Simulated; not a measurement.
input.yaml for Sc3InB

```yaml
crystal:
  lattice:
    - [4.56, 0.0, 0.0]
    - [0.0, 4.56, 0.0]
    - [0.0, 0.0, 4.56]
  atoms:
    - { symbol: Sc, position: [0.0, 0.5, 0.5] }
    - { symbol: Sc, position: [0.5, 0.0, 0.5] }
    - { symbol: Sc, position: [0.5, 0.5, 0.0] }
    - { symbol: In, position: [0.0, 0.0, 0.0] }
    - { symbol: B, position: [0.5, 0.5, 0.5] }
basis:
  ecutwfc: 420
  ecutrho_ratio: 2
kpoints:
  mp_grid: { grid: [4, 4, 4] }
hamiltonian:
  xc: pbesol
scf:
  occupations: { method: gaussian, width: 0.1 }
  max_iter: 66
output:
  forces: true
  stress: true
  eigenvalues: true
```

Command:

```bash
dft run input.yaml --threads 1 --pin off --max-ram 1331MiB --backend cpu --events-out ev --progress --plain --runs-dir out
```

Output, shortened (HF is the Harris–Foulkes energy, dr2 the density residual in eV):

```text
Warning: basis.ecutrho_ratio = 2 (ecutrho = 840 eV) is below the records' recommended 1680 eV
Pseudopotential: Sc, paw, valence charge 11, recommended cutoff 420 eV (normal)
Pseudopotential: In, paw, valence charge 13, recommended cutoff 420 eV (normal)
Pseudopotential: B, paw, valence charge 3, recommended cutoff 420 eV (normal)
Crystal: 5 atoms, lattice volume = 94.819 Å³
Basis set: ecut = 420 eV, 1863 PW (Γ), exchange–correlation on 60×60×60 points (8 copies of the dense FFT grid, shifted against one another)
Bands: 30, of which v1, the nominal top of the filled ones, is band 25 counted from 1 (24 counted from 0)
Symmetry: 48 space group operations
Space group: Pm-3m (ITA 221), of the structure as read, at distance tolerance 4.6e-5 Å
k-points: 10 of 64
PAW frozen core: Sc, regenerated for the run's functional, and the local potential with it (the file was generated under x = pbe(κ = 0.804, μ = 0.2195), c = pbe(β = 0.0667))
PAW frozen core: In, regenerated for the run's functional, and the local potential with it (the file was generated under x = pbe(κ = 0.804, μ = 0.2195), c = pbe(β = 0.0667))
PAW frozen core: B, regenerated for the run's functional, and the local potential with it (the file was generated under x = pbe(κ = 0.804, μ = 0.2195), c = pbe(β = 0.0667))
Initial density: superposition of atomic densities, corrected by the library's trained network
SCF iter   1: HF=-12014.215364 eV  Δρ=6.77e-3  dr2=8.64e-2
SCF iter   2: HF=-12014.198309 eV  Δρ=2.95e-3  dr2=1.63e-2
SCF iter   3: HF=-12014.194263 eV  Δρ=6.67e-4  dr2=5.80e-4
SCF iter   4: HF=-12014.194201 eV  Δρ=1.85e-4  dr2=3.66e-5
SCF iter   5: HF=-12014.194131 eV  Δρ=6.16e-5  dr2=4.18e-6
SCF iter   6: HF=-12014.194131 eV  Δρ=1.46e-5  dr2=1.76e-7
SCF iter   7: F=-12014.194131 eV  HF=-12014.194131 eV  Δρ=3.00e-6  dr2=8.88e-9
SCF 1 converged in 7 iterations: F = -12014.194131 eV  dr2 = 8.88e-9
SCF converged after 7 iterations
Free energy (F): -12014.194131 eV
E sigma→0 (E₀):  -12014.185521 eV
Entropy (-TS):   -0.017219 eV (-3.444 meV/atom)
Fermi energy:    10.219093 eV
--- Forces (eV/Å), atoms counted from 1 ---
  atom   1  Sc    -0.00000000    -0.00000000     0.00000000
  atom   2  Sc    -0.00000000     0.00000000     0.00000000
  atom   3  Sc    -0.00000000    -0.00000000    -0.00000000
  atom   4  In     0.00000000    -0.00000000    -0.00000000
  atom   5  B      0.00000000    -0.00000000     0.00000000
--- Stress (GPa, compression-positive) ---
        4.624476       0.000000       0.000000
        0.000000       4.624476       0.000000
        0.000000       0.000000       4.624476
  P = ⅓ Tr σ = 4.6245 GPa (46.245 kbar)
```

These settings were drawn at random to show what each does; none of the numbers is a converged property of the crystal.

Wall time of the runs with 5 atoms in the input: PBEsol single point, 6.9 s; PBE single point, 8 s. They ran on one thread (processor not recorded). Each time covers all that its run computed. The program was a development build.
